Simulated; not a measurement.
This script for a scan of the Hubbard U of Cu₂O, space group Pn-3m with the Python package of the program (0.2.0) holds a mistake.

The script, `cu2o.py`:
```python
# -*- coding: utf-8 -*-
"""DFT+U scan for Cu2O."""

import dft as az
import numpy as np
from pymatgen.core import Lattice, Structure
from pymatgen.io.ase import AseAtomsAdaptor


def count_gap(report):
    # lowest empty less highest filled band, counting bands; zero where they overlap
    return max(report.get("gap_by_band_count_ev") or 0.0, 0.0)

pmg_structure = Structure(
    Lattice([[4.26, 0.0, 0.0], [0.0, 4.26, 0.0], [0.0, 0.0, 4.26]]),
    ["Cu", "Cu", "Cu", "Cu", "O", "O"],
    [
        [0.25, 0.25, 0.25],
        [0.25, 0.75, 0.75],
        [0.75, 0.75, 0.25],
        [0.75, 0.25, 0.75],
        [0.0, 0.0, 0.0],
        [0.5, 0.5, 0.5],
    ],
)
xtal = az.Crystal.from_ase(AseAtomsAdaptor.get_atoms(pmg_structure))

base = (
    xtal.calculation()
    .functional(az.Functional.PBE)
    .basis(38 * az.Ry)
    .kpoints(0, 4, 4)
    .occupations("fixed")
    .band_table()
)
rows = []
for u in [0.0, 1.5, 3.0, 4.5, 6.0]:
    data = base.hubbard("Cu", "d", u_eff=u).run(threads=1, backend="cpu").report
    shell = data["hubbard"]["n_scf"]
    rows.append((u, count_gap(data), sum(shell) / len(shell), data["n_iterations"]))
print("      U_eff eV  gap by band count eV  Cu d occupation (projector)      iterations")
for row in rows:
    print(f"{str(row[0]):>14s}  {row[1]:20.3f}  {row[2]:27.4f}  {row[3]:14d}")
```

`python cu2o.py` gives:
```text
Traceback (most recent call last):
  File "cu2o.py", line 38, in <module>
    data = base.hubbard("Cu", "d", u_eff=u).run(threads=1, backend="cpu").report
           ~~~~~~~~~~~~~~~~~~~~~~~~~~~~~~~~~~~~^^^^^^^^^^^^^^^^^^^^^^^^^^
  ...
dft.RefusalError: invalid value for `kpoints.mp_grid.grid`: each dimension must be in 1..=255
```
(Library frames cut from the traceback.)

Find the fault and give the corrected script.

The fault: a mesh division is zero. The correction:

```diff
--- before
+++ after
@@ -31,3 +31,3 @@
     .basis(38 * az.Ry)
-    .kpoints(0, 4, 4)
+    .kpoints(6, 6, 6)
     .occupations("fixed")
```

With that change:

```console
$ python cu2o.py
      U_eff eV  gap by band count eV  Cu d occupation (projector)      iterations
           0.0                 0.535                       9.6520               9
           1.5                 0.638                       9.6821               9
           3.0                 0.733                       9.7107               9
           4.5                 0.824                       9.7379               9
           6.0                 0.911                       9.7633               9
```

Notes:
- Spin is left out of this run.
- Semilocal gaps usually lie well under measured ones.
- With fixed filling the reported Fermi level is the top filled level among the k-points of the SCF.
- A Hubbard U without spin forces both spins into the same orbitals, which can open a gap or pick a state that a spin-polarised run wouldn't.
- Of the deposited cell: the entry's cell lengths or inner coordinates differ somewhat from later room-temperature determinations.
- The starting cell is as deposited in a crystallographic database; the results hold for this polymorph, which needn't be the stable one.
- Levels are Kohn-Sham eigenvalues on this mesh.
- Shell occupations and the effect of U depend on the projectors; a run with no .spin step is spin-unpolarised, and each U may end in a state that isn't the lowest.
- Run time: 36 s on 1 thread of Arm Neoverse V1, on a shared host, peak memory 0.53 GiB.
